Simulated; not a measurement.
YbO: frozen-core PAW against all-electron methods

```
Yb O
1.0
     0.00000    2.43000    2.43000
     2.43000    0.00000    2.43000
     2.43000    2.43000    0.00000
Yb O
1 1
Direct
  0.00000 0.00000 0.00000
  0.50000 0.50000 0.50000
```

Atom numbers follow the list: Yb1, O2.

Conventional cell: a = 4.860 Å, b = 4.860 Å, c = 4.860 Å, α = 90.00°, β = 90.00°, γ = 90.00°. Yb (atom 1) has 6 O at 2.43 Å as nearest neighbours. Around O (atom 2) lie 6 Yb at 2.43 Å.

The cell comes from COD entry 9008772, which wasn't checked; take it as a given geometry.

Where the f shell is localised, expect the real compound to differ from this run without U.

Spin–orbit coupling is left out, though it moves levels of the heavy atoms by tenths of an eV or more.

Levels of theory: DFT, PBEsol, PAW with the program's default frozen-core files, scalar-relativistic; DFT, PBEsol, all-electron LAPW, scalar-relativistic.

For PAW: a Γ-centred 13×13×13 k mesh, Fermi–Dirac smearing of 0.05 eV, cutoff 420 eV, no spin polarisation; the PAW files were made with PBE, and the program remakes their frozen cores for this functional. LAPW targets a basis error of 0.25 meV/atom. The runs share mesh, smearing and spin set-up. Plane-wave (PAW) pressures include the program's estimate of the Pulay term.

Stress and pressure are positive in compression.

Levels count from the Fermi level.

PAW results:

```csv
quantity,PAW
pressure (GPa),-8.93
highest filled level at U (eV),-0.239
lowest empty level at U (eV),1.138
highest filled level at W (eV),-0.301
lowest empty level at W (eV),2.506
highest filled level at Γ (eV),-0.064
lowest empty level at Γ (eV),2.486
```

**Question.** What does full-potential LAPW give for the same quantities?

**Answer.** 
```json
{"quantity": "pressure (GPa)", "LAPW": "-8.89"}
{"quantity": "highest filled level at U (eV)", "LAPW": "-0.239"}
{"quantity": "lowest empty level at U (eV)", "LAPW": "1.141"}
{"quantity": "highest filled level at W (eV)", "LAPW": "-0.301"}
{"quantity": "lowest empty level at W (eV)", "LAPW": "2.509"}
{"quantity": "highest filled level at Γ (eV)", "LAPW": "-0.064"}
{"quantity": "lowest empty level at Γ (eV)", "LAPW": "2.490"}
```

Of two timed runs behind this (inputs of 2 atoms), the shorter took 5.5 s of wall time and the longer 49 s, on one thread (processor not recorded). The program was a development build.
